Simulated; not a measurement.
CaC2 under changes of volume

One of the cells (15.974 Å³/atom); the others are scaled copies at fixed shape and fractional positions:

```
Ca C
1.0
    -1.93430    1.93430    3.20211
     1.93430   -1.93430    3.20211
     1.93430    1.93430   -3.20211
Ca C
1 2
Direct
  0.00000 0.00000 0.00000
  0.40211 0.40211 0.00000
  0.59789 0.59789 0.00000
```

The cell comes from a database or a generator and needn't be the stable form of this composition.

- Program: an electronic-structure code
- Functional: PBEsol
- Potentials or basis: built-in PAW
- Cutoff: 420 eV (not typed: the program's choice for these potentials)
- k mesh: 10 × 10 × 10
- Occupations: fermi-dirac, width 0.05 eV
- Spin: no spin polarisation

```csv
volume (Å³/atom),energy over the lowest point (meV/atom),pressure (GPa),gap on the mesh (eV),largest force (eV/Å)
15.016,10.87,5.0,1.08,2.509
15.335,?,?,?,?
15.655,0.00,0.6,1.17,1.188
15.974,0.84,-1.4,1.22,0.587
16.294,5.37,-3.1,1.26,0.021
16.613,13.22,-4.7,1.29,0.511
16.933,24.10,-6.2,1.32,1.011
```

**Question.** What does the run at 15.335 Å³/atom give?

**Answer.** Energy over the lowest point 3.19 meV/atom; pressure 2.7 GPa; gap on the mesh 1.13 eV; largest force 1.828 eV/Å.

Worked out: A Birch-Murnaghan fit of order 3 (a polynomial in V^(-2/3)) to the other rows has its minimum at 15.74 Å³/atom with B0 = V·E''(V) = 97 GPa and B' = 3.9 at fixed shape and positions, which overstates the stiffness. It gives 3.20 meV/atom at 15.335 Å³/atom, against the run's 3.19, and -dE/dV = 2.7 GPa, against 2.7. A parabola through the other rows of the gap, of slope 2.33 eV per unit of ln V there, gives 1.13 eV, against the run's 1.13.

Energies are extrapolated to zero smearing.

Caveats: the PAW data sets come from PBE, with cores solved anew for the run's functional, which leaves a small shift of forces and pressure; forces of over 1 eV/Å show positions far from the minimum, so gaps and moduli don't describe the material at rest (some runs).

A mesh can miss the band edges.

Timing: 7 timed runs behind this (PBEsol single point; inputs of 3 atoms) needed 2 to 2.9 s of wall time each (median 2.3 s), on 2 threads of AMD EPYC 7R43 (Zen 3). Launch command: `dft run input.yaml --threads 2 --pin off --max-ram 5632MiB --backend cpu --events-out ev --progress --plain --runs-dir out`. The hosts were shared with other jobs. The program was a development build.
